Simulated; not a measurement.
# WS2 (Tungstenite): a point defect seen from the nuclei (N on an S site), part 3 of 3

Wanted: the field gradients around N on an S site in WS2 (Tungstenite), cell charge -1, before and after the neighbours move. The cell is a supercell built from a structure deposited in the COD (the entry's cell lengths or inner coordinates differ somewhat from later room-temperature determinations). Planned: a single point, then a relaxation, then a check of hubbard.

DFT, PBE, plane-wave PAW, default files, scalar-relativistic, as far as a step names no other. Earlier steps stand in the parts before.

### 4 Trying other settings (hamiltonian.hubbard changed)

The COD entry's cell or inner coordinates are ideal or old and differ from later refinements, so a difference from it is no clean test against experiment.

File input.yaml:

```yaml
crystal:
  lattice:
    - [9.54, 0.0, 0.0]
    - [-4.77, 8.261882352, 0.0]
    - [0.0, 0.0, 12.5]
  atoms:
    - { symbol: W, position: [0.1111111111, 0.2222222222, 0.25] }
    - { symbol: W, position: [0.1111111111, 0.5555555556, 0.25] }
    - { symbol: W, position: [0.1111111111, 0.8888888889, 0.25] }
    - { symbol: W, position: [0.4444444444, 0.2222222222, 0.25] }
    - { symbol: W, position: [0.4444444444, 0.5555555556, 0.25] }
    - { symbol: W, position: [0.4444444444, 0.8888888889, 0.25] }
    - { symbol: W, position: [0.7777777778, 0.2222222222, 0.25] }
    - { symbol: W, position: [0.7777777778, 0.5555555556, 0.25] }
    - { symbol: W, position: [0.7777777778, 0.8888888889, 0.25] }
    - { symbol: W, position: [0.2222222222, 0.1111111111, 0.75] }
    - { symbol: W, position: [0.2222222222, 0.4444444444, 0.75] }
    - { symbol: W, position: [0.2222222222, 0.7777777778, 0.75] }
    - { symbol: W, position: [0.5555555556, 0.1111111111, 0.75] }
    - { symbol: W, position: [0.5555555556, 0.4444444444, 0.75] }
    - { symbol: W, position: [0.5555555556, 0.7777777778, 0.75] }
    - { symbol: W, position: [0.8888888889, 0.1111111111, 0.75] }
    - { symbol: W, position: [0.8888888889, 0.4444444444, 0.75] }
    - { symbol: W, position: [0.8888888889, 0.7777777778, 0.75] }
    - { symbol: "N", position: [0.1111111111, 0.2222222222, 0.625] }
    - { symbol: S, position: [0.1111111111, 0.5555555556, 0.625] }
    - { symbol: S, position: [0.1111111111, 0.8888888889, 0.625] }
    - { symbol: S, position: [0.4444444444, 0.2222222222, 0.625] }
    - { symbol: S, position: [0.4444444444, 0.5555555556, 0.625] }
    - { symbol: S, position: [0.4444444444, 0.8888888889, 0.625] }
    - { symbol: S, position: [0.7777777778, 0.2222222222, 0.625] }
    - { symbol: S, position: [0.7777777778, 0.5555555556, 0.625] }
    - { symbol: S, position: [0.7777777778, 0.8888888889, 0.625] }
    - { symbol: S, position: [0.2222222222, 0.1111111111, 0.125] }
    - { symbol: S, position: [0.2222222222, 0.4444444444, 0.125] }
    - { symbol: S, position: [0.2222222222, 0.7777777778, 0.125] }
    - { symbol: S, position: [0.5555555556, 0.1111111111, 0.125] }
    - { symbol: S, position: [0.5555555556, 0.4444444444, 0.125] }
    - { symbol: S, position: [0.5555555556, 0.7777777778, 0.125] }
    - { symbol: S, position: [0.8888888889, 0.1111111111, 0.125] }
    - { symbol: S, position: [0.8888888889, 0.4444444444, 0.125] }
    - { symbol: S, position: [0.8888888889, 0.7777777778, 0.125] }
    - { symbol: S, position: [0.1111111111, 0.2222222222, 0.875] }
    - { symbol: S, position: [0.1111111111, 0.5555555556, 0.875] }
    - { symbol: S, position: [0.1111111111, 0.8888888889, 0.875] }
    - { symbol: S, position: [0.4444444444, 0.2222222222, 0.875] }
    - { symbol: S, position: [0.4444444444, 0.5555555556, 0.875] }
    - { symbol: S, position: [0.4444444444, 0.8888888889, 0.875] }
    - { symbol: S, position: [0.7777777778, 0.2222222222, 0.875] }
    - { symbol: S, position: [0.7777777778, 0.5555555556, 0.875] }
    - { symbol: S, position: [0.7777777778, 0.8888888889, 0.875] }
    - { symbol: S, position: [0.2222222222, 0.1111111111, 0.375] }
    - { symbol: S, position: [0.2222222222, 0.4444444444, 0.375] }
    - { symbol: S, position: [0.2222222222, 0.7777777778, 0.375] }
    - { symbol: S, position: [0.5555555556, 0.1111111111, 0.375] }
    - { symbol: S, position: [0.5555555556, 0.4444444444, 0.375] }
    - { symbol: S, position: [0.5555555556, 0.7777777778, 0.375] }
    - { symbol: S, position: [0.8888888889, 0.1111111111, 0.375] }
    - { symbol: S, position: [0.8888888889, 0.4444444444, 0.375] }
    - { symbol: S, position: [0.8888888889, 0.7777777778, 0.375] }
total_charge: -1
kpoints:
  mp_grid: { grid: [3, 3, 2] }
scf:
  occupations: { method: fermi_dirac, width: 0.01 }
hamiltonian:
  xc: pbe
  pseudopotentials: { kind: paw }
  hubbard: { sites: [{ species: W, l: d, u_eff: 4.0 }], double_counting: amf }
output:
  forces: true
  stress: true
  populations: true
  efg:
    quadrupole_moments_barn: { "N": 0.02044, S: -0.0694 }
    contact_densities: true
```

Command:

```
> dft run input.yaml --threads 4 --pin off --max-ram 8192MiB --backend cpu --events-out ev --progress --plain --runs-dir out
```

Output:

```text
Warning: RAYON_NUM_THREADS=4 ignored (pool sized by the plan → 4); use --threads N
W: projections on atomic orbitals take those of the free atom [Kr 4d10 4f14] 5s2 5p6 5d4 6s2, of charge +0.00 (hamiltonian.pseudopotentials.projection_atoms); the dataset's partial waves leave at most 6.5e-5 of an orbital's norm unspanned inside its sphere
N: projections on atomic orbitals take those of the free atom [He] 2s2 2p3, of charge +0.00 (hamiltonian.pseudopotentials.projection_atoms); the dataset's partial waves leave at most 9.3e-9 of an orbital's norm unspanned inside its sphere
S: projections on atomic orbitals take those of the free atom [Ne] 3s2 3p4, of charge +0.00 (hamiltonian.pseudopotentials.projection_atoms); the dataset's partial waves leave at most 1.6e-7 of an orbital's norm unspanned inside its sphere
W: output.efg is read without spin–orbit coupling, which moves field gradients at and beside such atoms by some per cent and up to a factor of two; PAW files take it under magnetization.noncollinear and magnetization.spin_orbit
[... 10 set-up lines as earlier in the session ...]
Crystal: 54 atoms, lattice volume = 985.229 Å³
Basis set: ecut = 420 eV, 19181 PW (Γ), exchange–correlation on 128×128×180 points (8 copies of the dense FFT grid, shifted against one another)
Bands: 288, of which v1, the nominal top of the filled ones, is band 234 counted from 1 (233 counted from 0)
[... 2 set-up lines as earlier in the session ...]
k-points: 6 of 18 (time reversal used)
[... 9 set-up lines as earlier in the session ...]
SCF iter   1: F=—  HF=-218918.887661 eV  |F-HF|=—  |Δ(HF+E_count)|=         —  Δρ=4.28e-2  dr2=2.16e1  ethr=3.10e-3  ⟨swp⟩=6.0  Hψ=7020  notcnv=0  defer=31
preconditioner: auto → Resta (q_TF=auto, 2.410 Å⁻¹)  ε∞=7.2  [insulator: Δε(μ)=0.924 eV  Ē_g=8.547 eV  σ=0.010 eV  W_gap=1.00  n_scr=236 (ndim 8)  ℏωp=21.3 eV  f_vac=0.006  D(μ)=0.00/eV (n_scr^D=0)  ε∞_Penn≈7.2]
SCF iter   2: F=—  HF=-218914.817584 eV  |F-HF|=—  |Δ(HF+E_count)|=    4.07e0  Δρ=2.34e-2  dr2=8.08e0  ethr=3.10e-3  ⟨swp⟩=2.0  Hψ=2729  notcnv=0  defer=282
SCF iter   3: F=—  HF=-218914.639151 eV  |F-HF|=—  |Δ(HF+E_count)|=   1.78e-1  Δρ=2.42e-2  dr2=9.12e0  ethr=1.73e-3  ⟨swp⟩=3.0  Hψ=2706  notcnv=0  defer=282
SCF iter   4: F=—  HF=-218913.414944 eV  |F-HF|=—  |Δ(HF+E_count)|=    1.22e0  Δρ=4.50e-3  dr2=2.48e-1  ethr=1.73e-3  ⟨swp⟩=2.2  Hψ=2795  notcnv=0  defer=285
SCF iter   5: F=—  HF=-218913.416939 eV  |F-HF|=—  |Δ(HF+E_count)|=   1.99e-3  Δρ=2.03e-3  dr2=7.28e-2  ethr=5.29e-5  ⟨swp⟩=2.5  Hψ=2248  notcnv=0  defer=285
SCF iter   6: F=—  HF=-218913.431500 eV  |F-HF|=—  |Δ(HF+E_count)|=   1.46e-2  Δρ=5.90e-4  dr2=9.35e-3  ethr=1.56e-5  ⟨swp⟩=2.8  Hψ=2603  notcnv=0  defer=287
SCF iter   7: F=—  HF=-218913.435323 eV  |F-HF|=—  |Δ(HF+E_count)|=   3.82e-3  Δρ=3.90e-4  dr2=4.18e-3  ethr=2.00e-6  ⟨swp⟩=2.8  Hψ=2279  notcnv=0  defer=288
SCF iter   8: F=—  HF=-218913.435583 eV  |F-HF|=—  |Δ(HF+E_count)|=   2.60e-4  Δρ=1.32e-4  dr2=3.72e-4  ethr=8.92e-7  ⟨swp⟩=2.0  Hψ=2225  notcnv=0  defer=288
SCF iter   9: F=—  HF=-218913.435699 eV  |F-HF|=—  |Δ(HF+E_count)|=   1.16e-4  Δρ=5.47e-5  dr2=6.90e-5  ethr=7.95e-8  ⟨swp⟩=2.0  Hψ=2235  notcnv=0  defer=288
SCF iter  10: F=—  HF=-218913.436632 eV  |F-HF|=—  |Δ(HF+E_count)|=   9.33e-4  Δρ=2.25e-5  dr2=1.12e-5  ethr=1.47e-8  ⟨swp⟩=2.0  Hψ=2451  notcnv=0  defer=288
SCF iter  11: F=—  HF=-218913.436634 eV  |F-HF|=—  |Δ(HF+E_count)|=   1.63e-6  Δρ=7.53e-6  dr2=2.03e-6  ethr=2.39e-9  ⟨swp⟩=2.0  Hψ=2332  notcnv=0  defer=288
SCF iter  12: F=—  HF=-218913.436634 eV  |F-HF|=—  |Δ(HF+E_count)|=   7.05e-8  Δρ=5.78e-6  dr2=9.97e-7  ethr=4.35e-10  ⟨swp⟩=2.0  Hψ=2197  notcnv=0  defer=288
SCF iter  13: F=—  HF=-218913.436634 eV  |F-HF|=—  |Δ(HF+E_count)|=   6.23e-8  Δρ=1.87e-6  dr2=1.16e-7  ethr=2.13e-10  ⟨swp⟩=2.0  Hψ=2202  notcnv=0  defer=288
SCF iter  14: F=-218913.436634 eV  HF=-218913.436634 eV  |F-HF|=3.45e-8  |Δ(HF+E_count)|=   8.73e-9  Δρ=1.54e-6  dr2=5.15e-8  ethr=2.14e-11  ⟨swp⟩=11.7  Hψ=7786  notcnv=0
SCF 1 converged in 14 iterations: F = -218913.436634 eV  dr2 = 5.15e-8
SCF converged after 14 iterations
Free energy (F): -218913.436634 eV
Harris-Foulkes:  -218913.436634 eV  (|F-HF|=3.45e-8)
Internal energy: -218913.436634 eV  (E = F + TS)
E sigma→0 (E₀):  -218913.436634 eV
Fermi energy:    11.378043 eV
--- Per-component energies (eV) ---
[... 17 lines left out ...]
DFT+U double counting: amf (around mean field; hamiltonian.hubbard.double_counting)
--- Forces (eV/Å), atoms counted from 1 ---
  atom   1  W      0.00000000    -0.00000000     0.02267412
  atom   2  W      0.01917057    -0.00334044    -0.00210398
  atom   3  W      0.00669238     0.01827242    -0.00210398
  atom   4  W     -0.01247819    -0.01493198    -0.00210398
  atom   5  W     -0.01917057    -0.00334044    -0.00210398
  atom   6  W      0.00000000    -0.00000000    -0.00749932
[... 48 lines left out ...]
  max |Σ_I F_I| component: 6.47e-5 eV/Å
--- Stress (GPa, compression-positive) ---
        0.528784       0.000000      -0.000000
        0.000000       0.528784       0.000000
       -0.000000       0.000000       1.866620
  P = ⅓ Tr σ = 0.9747 GPa (9.747 kbar)
--- PAW observables at the nuclei: V_zz in 10²¹ V/m², potentials from the cell's mean, atoms counted from 1 ---
  atom   1  W  V_zz =   -21.025836   η = 0.0000   by run symmetry: allowed
            electrostatic potential = -14805.058779 V   contact ρ = 8821987.408583 e/Å³
  atom   2  W  V_zz =   -20.885449   η = 0.0077   by run symmetry: allowed
            electrostatic potential = -14805.057225 V   contact ρ = 8821987.227565 e/Å³
  atom   3  W  V_zz =   -20.885449   η = 0.0077   by run symmetry: allowed
            electrostatic potential = -14805.057225 V   contact ρ = 8821987.227583 e/Å³
  atom   4  W  V_zz =   -20.885449   η = 0.0077   by run symmetry: allowed
            electrostatic potential = -14805.057225 V   contact ρ = 8821987.227620 e/Å³
  atom   5  W  V_zz =   -20.885449   η = 0.0077   by run symmetry: allowed
            electrostatic potential = -14805.057225 V   contact ρ = 8821987.227565 e/Å³
  atom   6  W  V_zz =   -20.819554   η = 0.0000   by run symmetry: allowed
            electrostatic potential = -14805.052619 V   contact ρ = 8821987.008962 e/Å³
  atom   7  W  V_zz =   -20.885449   η = 0.0077   by run symmetry: allowed
            electrostatic potential = -14805.057225 V   contact ρ = 8821987.227620 e/Å³
  atom   8  W  V_zz =   -20.753553   η = 0.0000   by run symmetry: allowed
            electrostatic potential = -14805.057913 V   contact ρ = 8821987.008064 e/Å³
  atom   9  W  V_zz =   -20.885449   η = 0.0077   by run symmetry: allowed
            electrostatic potential = -14805.057225 V   contact ρ = 8821987.227583 e/Å³
  atom  10  W  V_zz =   -18.986302   η = 0.3514   by run symmetry: allowed
            electrostatic potential = -14805.485433 V   contact ρ = 8821982.149499 e/Å³
  atom  11  W  V_zz =   -18.986302   η = 0.3514   by run symmetry: allowed
            electrostatic potential = -14805.485433 V   contact ρ = 8821982.149497 e/Å³
  atom  12  W  V_zz =   -19.811767   η = 0.2040   by run symmetry: allowed
            electrostatic potential = -14805.562368 V   contact ρ = 8821983.859959 e/Å³
  atom  13  W  V_zz =   -19.811767   η = 0.2040   by run symmetry: allowed
            electrostatic potential = -14805.562368 V   contact ρ = 8821983.859909 e/Å³
  atom  14  W  V_zz =   -19.933630   η = 0.1594   by run symmetry: allowed
            electrostatic potential = -14805.526071 V   contact ρ = 8821985.343721 e/Å³
  atom  15  W  V_zz =   -19.811767   η = 0.2040   by run symmetry: allowed
            electrostatic potential = -14805.562368 V   contact ρ = 8821983.859959 e/Å³
  atom  16  W  V_zz =   -18.986302   η = 0.3514   by run symmetry: allowed
            electrostatic potential = -14805.485433 V   contact ρ = 8821982.149499 e/Å³
  atom  17  W  V_zz =   -19.933630   η = 0.1594   by run symmetry: allowed
            electrostatic potential = -14805.526071 V   contact ρ = 8821985.343721 e/Å³
  atom  18  W  V_zz =   -19.933630   η = 0.1594   by run symmetry: allowed
            electrostatic potential = -14805.526071 V   contact ρ = 8821985.343723 e/Å³
  atom  19  N  V_zz =    -0.777453   η = 0.0000   by run symmetry: allowed   C_q = -0.3842 MHz
            electrostatic potential = -519.607508 V   contact ρ = 1421.771613 e/Å³
  atom  20  S  V_zz =    -4.494107   η = 0.2388   by run symmetry: allowed   C_q = +7.5415 MHz
            electrostatic potential = -1638.281191 V   contact ρ = 19770.281992 e/Å³
  atom  21  S  V_zz =    -4.494107   η = 0.2388   by run symmetry: allowed   C_q = +7.5415 MHz
            electrostatic potential = -1638.281191 V   contact ρ = 19770.281992 e/Å³
  atom  22  S  V_zz =    -4.494107   η = 0.2388   by run symmetry: allowed   C_q = +7.5415 MHz
            electrostatic potential = -1638.281191 V   contact ρ = 19770.281992 e/Å³
  atom  23  S  V_zz =    -4.494107   η = 0.2388   by run symmetry: allowed   C_q = +7.5415 MHz
            electrostatic potential = -1638.281191 V   contact ρ = 19770.281992 e/Å³
  atom  24  S  V_zz =    -4.612683   η = 0.0000   by run symmetry: allowed   C_q = +7.7405 MHz
            electrostatic potential = -1638.211779 V   contact ρ = 19770.182858 e/Å³
  atom  25  S  V_zz =    -4.494107   η = 0.2388   by run symmetry: allowed   C_q = +7.5415 MHz
            electrostatic potential = -1638.281191 V   contact ρ = 19770.281992 e/Å³
  atom  26  S  V_zz =    -4.694419   η = 0.0000   by run symmetry: allowed   C_q = +7.8776 MHz
            electrostatic potential = -1638.215192 V   contact ρ = 19770.212369 e/Å³
  atom  27  S  V_zz =    -4.494107   η = 0.2388   by run symmetry: allowed   C_q = +7.5415 MHz
            electrostatic potential = -1638.281191 V   contact ρ = 19770.281992 e/Å³
  atom  28  S  V_zz =    -4.984747   η = 0.0069   by run symmetry: allowed   C_q = +8.3648 MHz
            electrostatic potential = -1637.792088 V   contact ρ = 19770.724801 e/Å³
  atom  29  S  V_zz =    -4.984747   η = 0.0069   by run symmetry: allowed   C_q = +8.3648 MHz
            electrostatic potential = -1637.792088 V   contact ρ = 19770.724801 e/Å³
  atom  30  S  V_zz =    -4.937050   η = 0.0027   by run symmetry: allowed   C_q = +8.2848 MHz
            electrostatic potential = -1637.789751 V   contact ρ = 19770.722698 e/Å³
  atom  31  S  V_zz =    -4.937050   η = 0.0027   by run symmetry: allowed   C_q = +8.2848 MHz
            electrostatic potential = -1637.789751 V   contact ρ = 19770.722698 e/Å³
  atom  32  S  V_zz =    -4.940123   η = 0.0084   by run symmetry: allowed   C_q = +8.2899 MHz
            electrostatic potential = -1637.791061 V   contact ρ = 19770.724896 e/Å³
  atom  33  S  V_zz =    -4.937050   η = 0.0027   by run symmetry: allowed   C_q = +8.2848 MHz
            electrostatic potential = -1637.789751 V   contact ρ = 19770.722698 e/Å³
  atom  34  S  V_zz =    -4.984747   η = 0.0069   by run symmetry: allowed   C_q = +8.3648 MHz
            electrostatic potential = -1637.792088 V   contact ρ = 19770.724801 e/Å³
  atom  35  S  V_zz =    -4.940123   η = 0.0084   by run symmetry: allowed   C_q = +8.2899 MHz
            electrostatic potential = -1637.791061 V   contact ρ = 19770.724896 e/Å³
  atom  36  S  V_zz =    -4.940123   η = 0.0084   by run symmetry: allowed   C_q = +8.2899 MHz
            electrostatic potential = -1637.791061 V   contact ρ = 19770.724896 e/Å³
  atom  37  S  V_zz =    -5.085244   η = 0.0000   by run symmetry: allowed   C_q = +8.5335 MHz
            electrostatic potential = -1638.283435 V   contact ρ = 19770.031844 e/Å³
  atom  38  S  V_zz =    -4.575320   η = 0.1712   by run symmetry: allowed   C_q = +7.6778 MHz
            electrostatic potential = -1638.263190 V   contact ρ = 19770.071101 e/Å³
  atom  39  S  V_zz =    -4.575320   η = 0.1712   by run symmetry: allowed   C_q = +7.6778 MHz
            electrostatic potential = -1638.263190 V   contact ρ = 19770.071101 e/Å³
  atom  40  S  V_zz =    -4.575320   η = 0.1712   by run symmetry: allowed   C_q = +7.6778 MHz
            electrostatic potential = -1638.263190 V   contact ρ = 19770.071101 e/Å³
  atom  41  S  V_zz =    -4.575320   η = 0.1712   by run symmetry: allowed   C_q = +7.6778 MHz
            electrostatic potential = -1638.263190 V   contact ρ = 19770.071101 e/Å³
  atom  42  S  V_zz =    -4.525935   η = 0.0000   by run symmetry: allowed   C_q = +7.5949 MHz
            electrostatic potential = -1638.229480 V   contact ρ = 19770.119172 e/Å³
  atom  43  S  V_zz =    -4.575320   η = 0.1712   by run symmetry: allowed   C_q = +7.6778 MHz
            electrostatic potential = -1638.263190 V   contact ρ = 19770.071101 e/Å³
  atom  44  S  V_zz =    -4.628008   η = 0.0000   by run symmetry: allowed   C_q = +7.7662 MHz
            electrostatic potential = -1638.231039 V   contact ρ = 19770.121757 e/Å³
  atom  45  S  V_zz =    -4.575320   η = 0.1712   by run symmetry: allowed   C_q = +7.6778 MHz
            electrostatic potential = -1638.263190 V   contact ρ = 19770.071101 e/Å³
  atom  46  S  V_zz =    -5.128952   η = 0.0142   by run symmetry: allowed   C_q = +8.6068 MHz
            electrostatic potential = -1637.813816 V   contact ρ = 19771.059047 e/Å³
  atom  47  S  V_zz =    -5.128952   η = 0.0142   by run symmetry: allowed   C_q = +8.6068 MHz
            electrostatic potential = -1637.813816 V   contact ρ = 19771.059047 e/Å³
  atom  48  S  V_zz =    -4.943658   η = 0.0060   by run symmetry: allowed   C_q = +8.2959 MHz
            electrostatic potential = -1637.790405 V   contact ρ = 19770.750621 e/Å³
  atom  49  S  V_zz =    -4.943658   η = 0.0060   by run symmetry: allowed   C_q = +8.2959 MHz
            electrostatic potential = -1637.790405 V   contact ρ = 19770.750621 e/Å³
  atom  50  S  V_zz =    -4.955938   η = 0.0010   by run symmetry: allowed   C_q = +8.3165 MHz
            electrostatic potential = -1637.791169 V   contact ρ = 19770.770960 e/Å³
  atom  51  S  V_zz =    -4.943658   η = 0.0060   by run symmetry: allowed   C_q = +8.2959 MHz
            electrostatic potential = -1637.790405 V   contact ρ = 19770.750621 e/Å³
  atom  52  S  V_zz =    -5.128952   η = 0.0142   by run symmetry: allowed   C_q = +8.6068 MHz
            electrostatic potential = -1637.813816 V   contact ρ = 19771.059047 e/Å³
  atom  53  S  V_zz =    -4.955938   η = 0.0010   by run symmetry: allowed   C_q = +8.3165 MHz
            electrostatic potential = -1637.791169 V   contact ρ = 19770.770960 e/Å³
  atom  54  S  V_zz =    -4.955938   η = 0.0010   by run symmetry: allowed   C_q = +8.3165 MHz
            electrostatic potential = -1637.791169 V   contact ρ = 19770.770960 e/Å³
--- Band table (eV; the first three rows and the last of 6) ---
[... 4 lines left out ...]
Occupation matrices written to <dir>
--- Löwdin populations: 54 sites ---
  site symbol       q [e]
[... 54 lines left out ...]
  spilling = 0.008982 (of n_electrons = 468.000000)
```

It took 2.5 min on 4 threads of Arm Neoverse V1, shared host; peak memory 5.8 GiB.

At the end: gap on the mesh 0.75 eV, largest force 4.826 eV/Å, pressure 1.0 GPa.

What changed since step 2 (V_zz in 10²¹ V/m²; 11 of 21 rows, with the four largest changes of size):

```
site          atoms  V_zz, PBE  V_zz, new settings  η, PBE  η, new settings
   N             19      -0.61               -0.78    0.00             0.00
 W10     10, 11, 16     -16.58              -18.99    0.27             0.35
 S37             37      -4.95               -5.09    0.00             0.00
 S20  20, 21, 22, …      -4.37               -4.49    0.27             0.24
 S46     46, 47, 52      -4.96               -5.13    0.01             0.01
 W14     14, 17, 18     -16.90              -19.93    0.19             0.16
 S38  38, 39, 40, …      -4.44               -4.58    0.16             0.17
  W1              1     -18.21               -21.0    0.00             0.00
 S50     50, 53, 54      -4.80               -4.96    0.00             0.00
  W2     2, 3, 4, …     -18.07               -20.9    0.01             0.01
  W6              6     -17.98               -20.8    0.00             0.00
```

The sizes of the gradients above 0.15 moved by 3 % in the median, 27 % at the site that moves most (small gradients counted from 0.15; N, -0.61 to -0.78).

### 5 Simulated spectra, from step 3

¹⁴N (I = 1, Q = 20.44 mb) in zero field: pure quadrupole lines, for atoms at rest. Strengths are squared matrix elements for a powder, against the strongest line of the same site.

```
site  count  line (MHz)  strength
   N      1       0.905      1.00
```

### 6 What came out

This closing draws on all 3 parts.

| quantity | value |
| --- | --- |
| state (step 3) | gap on the mesh 0.62 eV, largest force 0.006 eV/Å, pressure 0.8 GPa |
| V_zz by site, step 3 (10²¹ V/m²) | N -2.44, W10 -19.38, S37 -4.96, S20 -4.16, W14 -16.49, S46 -4.73, S38 -4.62, W12 -16.49, … |
| largest C_Q in size, step 3 | 8.32 MHz, ³³S at S37 |
| step 3 (ions relaxed) against step 2 | 3 % in the median, over a factor of two at the site that moves most (small gradients counted from 0.15; N, -0.61 to -2.44) |
| step 4 (hamiltonian.hubbard changed) against step 2, before relaxation | 3 % in the median, 27 % at the site that moves most (small gradients counted from 0.15; N, -0.61 to -0.78) |

**Reading.** The largest gradient sits at W10 (1 N at 2.04 Å, 5 S at 2.42–2.43 Å). The runs allow no spin. The relaxation kept the symmetry P3m1, so a distorted place of lower energy may have been missed. Moves of at most 0.50 Å on relaxation changed gradients by over a factor of two at the worst site (3 % in the median) (gradients over 0.15 counted), so at some sites the starting positions were a poor guide. The highest ¹⁴N quadrupole line lies at 0.905 MHz, for nuclei at rest; thermal motion mostly lowers such lines a little. The defect repeats with the cell of 54 atoms, so it feels its images: sites between two images don't show the values beside a lone defect, and zeros or small values of η there can come from the images' arrangement. S and W carry a gradient in the pure host already, so the values there aren't the defect's effect alone. The relaxation keeps the site symmetry 3m of the start, so the impurity can move only along its axis; a start off the site could end lower. A uniform background compensates the cell's charge. The gap, too, lacks spin–orbit coupling.
